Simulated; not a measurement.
Na2Te:

```
CELL_PARAMETERS angstrom
0.00000 3.65700 3.65700
3.65700 0.00000 3.65700
3.65700 3.65700 0.00000
ATOMIC_POSITIONS crystal
Te 0.00000 0.00000 0.00000
Na 0.75000 0.75000 0.75000
Na 0.25000 0.25000 0.25000
```

Base run:

```yaml
Program: an electronic-structure code
Functional: HSE06
Potentials_or_basis: built-in PAW
Cutoff: "420 eV (not typed: the program's choice for these potentials)"
k_mesh: 4 × 4 × 4
Occupations: fermi-dirac, width 0.05 eV
Spin: no spin polarisation
```

Its results: band gap on the k mesh 2.84 eV, direct; pressure -0.2 GPa.

Question: The run is repeated on the same cell with these changes: functional from HSE06 to PBE0. What comes out?

Answer: Band gap on the k mesh 3.48 eV, direct; pressure -0.2 GPa.

Caveats: spin-orbit coupling is left out, which moves the levels of the heavy elements; the PAW data sets come from PBE, with cores solved anew for the run's functional, which leaves a small shift of forces and pressure; the thresholds are loose for stress.

Wall-clock times with 3 atoms in the input: PBE0 band structure, 29 s; HSE06 band structure, 34 s. They ran on one NVIDIA H100 GPU, with 2 threads of AMD EPYC 7R13 (Zen 3). Each time covers all that its run computed. The hosts were shared, so the times are rough. The program was a development build.
